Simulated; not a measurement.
# NbRh: 20 steps of 2.0 fs from 300 K

Level of theory: DFT, r2SCAN, all-electron LAPW, scalar-relativistic.

Command: `dft run input.yaml --threads 2 --pin off --max-ram 4096MiB --backend cpu --events-out ev --progress --plain --runs-dir out` The run took 21 min on 2 threads of Intel(R) Xeon(R) Platinum 8488C (Sapphire Rapids), on a shared host, peak memory 1.1 GiB.

```yaml
crystal:
  lattice:
    - [5.684, 0.0, 0.0]
    - [0.0, 2.842, 0.0]
    - [0.0, 0.0, 3.809]
  atoms:
    - { symbol: Nb, position: [0.0, 0.0, 0.0] }
    - { symbol: Nb, position: [0.5, 0.0, 0.0] }
    - { symbol: Rh, position: [0.25, 0.5, 0.5] }
    - { symbol: Rh, position: [0.75, 0.5, 0.5] }
kpoints:
  mp_grid: { grid: [4, 7, 5] }
scf:
  occupations: { method: fermi_dirac, width: 0.08 }
hamiltonian:
  xc: r2scan
  pseudopotentials: { kind: all_electron, lapw: { basis_error: 0.001 } }
output:
  forces: true
  stress: true
md:
  timestep: 2.0
  n_steps: 20
  ensemble: nvt_langevin
  temperature: 300
  initial_velocities: maxwell_boltzmann
  seed: 561169
```

The geometry is COD entry 2310202, unchecked; take it as a test cell.

Each frame lists Cartesian positions (Å) and forces (eV/Å). Free energies count from the first step, -468336.6932 eV.

Step 0 (t = 0.0 fs): E = 0.0 meV, T = 225 K

```
Nb    0.0000    0.0000    0.0000     0.000   0.000   0.000
Nb    2.8420    0.0000    0.0000     0.000   0.000   0.000
Rh    1.4210    1.4210    1.9045     0.000   0.000   0.000
Rh    4.2630    1.4210    1.9045     0.000   0.000   0.000
```

Step 1 (t = 2.0 fs): E = +0.4 meV, T = 218 K

```
Nb    0.0047    0.0039   -0.0007    -0.054  -0.017   0.013
Nb    2.8448   -0.0018   -0.0011    -0.016   0.003   0.016
Rh    1.4178    1.4219    1.9075     0.032  -0.002  -0.033
Rh    4.2594    1.4189    1.9030     0.038   0.015   0.004
```

Step 2 (t = 4.0 fs): E = +1.6 meV, T = 242 K

```
Nb    0.0095    0.0075   -0.0014    -0.108  -0.031   0.031
Nb    2.8480   -0.0031   -0.0025    -0.035   0.007   0.038
Rh    1.4150    1.4232    1.9109     0.060  -0.005  -0.072
Rh    4.2553    1.4171    1.9016     0.083   0.029   0.004
```

Step 3 (t = 6.0 fs): E = +3.8 meV, T = 260 K

```
Nb    0.0150    0.0106   -0.0024    -0.170  -0.044   0.055
Nb    2.8512   -0.0039   -0.0040    -0.048   0.008   0.064
Rh    1.4124    1.4251    1.9146     0.087  -0.011  -0.115
Rh    4.2511    1.4148    1.9011     0.132   0.047  -0.004
```

Step 4 (t = 8.0 fs): E = +7.1 meV, T = 275 K

```
Nb    0.0214    0.0133   -0.0031    -0.244  -0.053   0.079
Nb    2.8543   -0.0047   -0.0050    -0.054   0.012   0.087
Rh    1.4095    1.4281    1.9178     0.121  -0.024  -0.151
Rh    4.2473    1.4122    1.9012     0.177   0.065  -0.015
```

Step 5 (t = 10.0 fs): E = +11.3 meV, T = 289 K

```
Nb    0.0280    0.0161   -0.0034    -0.326  -0.061   0.100
Nb    2.8566   -0.0059   -0.0059    -0.048   0.018   0.109
Rh    1.4062    1.4320    1.9208     0.159  -0.042  -0.184
Rh    4.2440    1.4091    1.9015     0.215   0.086  -0.025
```

Step 6 (t = 12.0 fs): E = +16.5 meV, T = 264 K

```
Nb    0.0346    0.0192   -0.0037    -0.413  -0.070   0.121
Nb    2.8581   -0.0073   -0.0065    -0.029   0.024   0.128
Rh    1.4036    1.4363    1.9240     0.190  -0.062  -0.218
Rh    4.2410    1.4059    1.9016     0.252   0.108  -0.032
```

Step 7 (t = 14.0 fs): E = +22.6 meV, T = 237 K

```
Nb    0.0417    0.0221   -0.0044    -0.506  -0.078   0.141
Nb    2.8593   -0.0085   -0.0074    -0.001   0.031   0.145
Rh    1.4017    1.4398    1.9268     0.215  -0.078  -0.250
Rh    4.2379    1.4034    1.9010     0.293   0.125  -0.035
```

Step 8 (t = 16.0 fs): E = +29.7 meV, T = 228 K

```
Nb    0.0488    0.0253   -0.0054    -0.604  -0.088   0.160
Nb    2.8602   -0.0098   -0.0084     0.030   0.036   0.160
Rh    1.3999    1.4423    1.9288     0.237  -0.088  -0.280
Rh    4.2345    1.4014    1.9003     0.336   0.140  -0.040
```

Step 9 (t = 18.0 fs): E = +36.9 meV, T = 157 K

```
Nb    0.0549    0.0289   -0.0065    -0.693  -0.101   0.177
Nb    2.8606   -0.0111   -0.0090     0.060   0.040   0.168
Rh    1.3980    1.4438    1.9303     0.256  -0.092  -0.303
Rh    4.2309    1.3997    1.8996     0.377   0.153  -0.041
```

Step 10 (t = 20.0 fs): E = +44.0 meV, T = 161 K

```
Nb    0.0602    0.0325   -0.0077    -0.773  -0.115   0.194
Nb    2.8609   -0.0118   -0.0091     0.082   0.040   0.171
Rh    1.3958    1.4444    1.9315     0.275  -0.091  -0.323
Rh    4.2272    1.3981    1.8990     0.416   0.166  -0.043
```

Step 11 (t = 22.0 fs): E = +52.1 meV, T = 172 K

```
Nb    0.0659    0.0359   -0.0089    -0.851  -0.130   0.214
Nb    2.8620   -0.0118   -0.0089     0.098   0.036   0.176
Rh    1.3934    1.4449    1.9329     0.301  -0.087  -0.343
Rh    4.2240    1.3964    1.8990     0.452   0.181  -0.047
```

Step 12 (t = 24.0 fs): E = +61.3 meV, T = 174 K

```
Nb    0.0719    0.0393   -0.0098    -0.924  -0.143   0.231
Nb    2.8640   -0.0110   -0.0088     0.105   0.030   0.181
Rh    1.3913    1.4459    1.9338     0.329  -0.084  -0.358
Rh    4.2209    1.3949    1.8994     0.490   0.197  -0.054
```

Step 13 (t = 26.0 fs): E = +69.2 meV, T = 157 K

```
Nb    0.0772    0.0426   -0.0106    -0.977  -0.155   0.248
Nb    2.8671   -0.0095   -0.0088     0.096   0.024   0.188
Rh    1.3901    1.4474    1.9346     0.350  -0.082  -0.372
Rh    4.2182    1.3935    1.9004     0.531   0.213  -0.065
```

Step 14 (t = 28.0 fs): E = +75.7 meV, T = 135 K

```
Nb    0.0815    0.0455   -0.0113    -1.004  -0.165   0.267
Nb    2.8712   -0.0074   -0.0084     0.070   0.016   0.197
Rh    1.3900    1.4492    1.9358     0.366  -0.081  -0.387
Rh    4.2164    1.3923    1.9018     0.568   0.231  -0.078
```

Step 15 (t = 30.0 fs): E = +81.0 meV, T = 101 K

```
Nb    0.0847    0.0483   -0.0122    -1.018  -0.175   0.287
Nb    2.8750   -0.0047   -0.0083     0.044   0.006   0.209
Rh    1.3904    1.4509    1.9370     0.375  -0.078  -0.403
Rh    4.2151    1.3913    1.9031     0.599   0.247  -0.093
```

Step 16 (t = 32.0 fs): E = +85.7 meV, T = 80 K

```
Nb    0.0873    0.0509   -0.0134    -1.029  -0.185   0.308
Nb    2.8779   -0.0018   -0.0087     0.024  -0.006   0.223
Rh    1.3908    1.4522    1.9380     0.381  -0.074  -0.422
Rh    4.2141    1.3903    1.9043     0.624   0.264  -0.109
```

Step 17 (t = 34.0 fs): E = +90.3 meV, T = 92 K

```
Nb    0.0892    0.0537   -0.0151    -1.031  -0.196   0.330
Nb    2.8811    0.0006   -0.0088    -0.005  -0.016   0.232
Rh    1.3912    1.4533    1.9389     0.387  -0.068  -0.440
Rh    4.2129    1.3891    1.9049     0.649   0.281  -0.122
```

Step 18 (t = 36.0 fs): E = +93.7 meV, T = 71 K

```
Nb    0.0903    0.0565   -0.0165    -1.018  -0.208   0.346
Nb    2.8847    0.0025   -0.0086    -0.044  -0.025   0.234
Rh    1.3923    1.4543    1.9397     0.385  -0.063  -0.453
Rh    4.2115    1.3882    1.9050     0.677   0.295  -0.127
```

Step 19 (t = 38.0 fs): E = +95.2 meV, T = 56 K

```
Nb    0.0907    0.0582   -0.0170    -0.994  -0.214   0.352
Nb    2.8882    0.0044   -0.0083    -0.085  -0.032   0.235
Rh    1.3941    1.4550    1.9400     0.374  -0.058  -0.457
Rh    4.2103    1.3881    1.9053     0.705   0.304  -0.131
```

Step 20 (t = 40.0 fs): E = +95.7 meV, T = 63 K

```
Nb    0.0906    0.0591   -0.0173    -0.965  -0.216   0.352
Nb    2.8916    0.0069   -0.0078    -0.128  -0.038   0.233
Rh    1.3959    1.4559    1.9397     0.363  -0.055  -0.452
Rh    4.2092    1.3889    1.9057     0.730   0.309  -0.133
```

(1) What is the mean temperature over the last 11 frames?

Results:

(1) 115 K; so short a run of so small a cell isn't equilibrated.
